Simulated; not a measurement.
InGaAs₂: moving As off its site

InGaAs₂, P-4m2, a = 4.225 Å, c = 5.962 Å (as given, not relaxed at this level: -2.7 GPa, forces to 0.04 eV/Å). The structure is a Materials Project entry; whether it is the stable form wasn't checked. The program: PBEsol, PAW, 420 eV, Γ-centred 12×12×8 mesh on 4 atoms, Gaussian smearing 0.15 eV; no spin polarisation.

```yaml
crystal:
  lattice:
    - [4.22500, 0.00000, 0.00000]
    - [0.00000, 4.22500, 0.00000]
    - [0.00000, 0.00000, 5.96215]
  atoms:
    - { symbol: In, position: [0.00000, 0.00000, 0.50000] }
    - { symbol: Ga, position: [0.50000, 0.50000, 0.00000] }
    - { symbol: As, position: [0.50000, 0.00000, 0.76848] }
    - { symbol: As, position: [0.00000, 0.50000, 0.23153] }
```

Atom 3 (As) moves by x along the unit vector (0.000, 1.000, 0.000), with its periodic images; all else is held. y is the free energy of the cell over the start, F the force along the path summed over the moved atoms. Symmetry makes y even in x.

```
 x (Å) y (meV) F (eV/Å)
-0.100        ?         ?
-0.060    12.83      0.43
-0.020     1.42      0.14
 0.000     0.00      0.00
 0.030     3.21     -0.21
 0.040     5.70     -0.29
 0.050     8.91     -0.36
 0.070    17.48     -0.50
 0.080    22.84     -0.57
 0.090    28.93     -0.64
```

Task: Fit y = c2 x² + c4 x⁴ to the energies of the other rows, give the force constant, and predict energy and force of the missing row.

Result: Least squares on the rows shown. y = 3559.8 x² + 1446.6 x⁴. The force constant is 2 c2 = 7.12 eV/Å², for the cell as given, at -2.7 GPa (for all images moving together, not for a lone atom). The force −dy/dx at the missing row is 0.72 eV/Å (computed 0.72). At x = -0.100 the fit asked for gives 35.74 meV. The run gave 35.74 meV, the same to the digits shown.

Cost: 10 of the runs behind this (PBEsol single point; inputs of 4 atoms) took 14 to 55 s of wall time each (median 53 s), on 2 threads of Arm Neoverse V2 or Intel Xeon Platinum 8488C (Sapphire Rapids). Launch command: `dft run input.yaml --threads 2 --pin off --max-ram 5120MiB --backend cpu --events-out ev --progress --plain --runs-dir out`. The hosts were shared, so the times are rough. The program was a development build.
